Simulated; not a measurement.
## Ta2C (P-3m1), clamped-ion strain scan

Theory: DFT PBEsol, scalar-relativistic, plane waves, PAW. Settings: plane waves to 420 eV, k-mesh 18×18×10 (Γ-centred), Gaussian smearing 0.15 eV. Spin–orbit coupling is left out, which can shift energies with elements as heavy as these. No spin polarisation. Energies are free energies at this smearing, counted from the undisturbed cell; pressure is positive in compression.

Zero of the scan (relaxed at this level):

```
Ta C
1.0
     3.09530    0.00000    0.00000
    -1.54765    2.68061    0.00000
     0.00000    0.00000    4.92108
Ta C
2 1
Direct
  0.33333 0.66667 0.25288
  0.66667 0.33333 0.74712
  0.00000 0.00000 0.00000
```

The cell is strained by ε times the Voigt pattern (1, 0, 0, 0, 0, 0) (xx, yy, zz, yz, xz, xy; engineering shear) with fractional coordinates fixed. The cell is metallic on the mesh throughout.

| ε | ΔE (meV/atom) |
| --- | --- |
| -0.0600 | 89.7 |
| -0.0450 | 48.4 |
| -0.0300 | 20.7 |
| -0.0150 | 5.0 |
| 0.0000 | 0.0 |
| 0.0150 | 4.7 |
| 0.0300 | 18.2 |
| 0.0450 | 39.7 |
| 0.0525 | 53.1 |
| 0.0600 | 68.3 |

Q: Predict the stress summed along the pattern (GPa, tension positive) at each point.

A:
```tsv
ε	stress summed along the pattern (GPa, tension positive)
-0.0600	-38.08
-0.0450	-26.85
-0.0300	-16.86
-0.0150	-7.98
0.0000	0.03
0.0150	7.27
0.0300	13.80
0.0450	19.73
0.0525	22.50
0.0600	25.15
```

Time and hardware: 10 of the runs behind this (PBEsol single point; inputs of 3 atoms) needed 1.7 to 26 s of wall time each (median 19 s), on 1 to 2 threads of AMD EPYC 9R45 (Zen 5) or Intel Xeon Platinum 8488C (Sapphire Rapids). Launch command of the longest: `dft run input.yaml --threads 1 --pin off --max-ram 2560MiB --backend cpu --events-out ev --progress --plain --runs-dir out`. The hosts were shared, and the program was a development build.
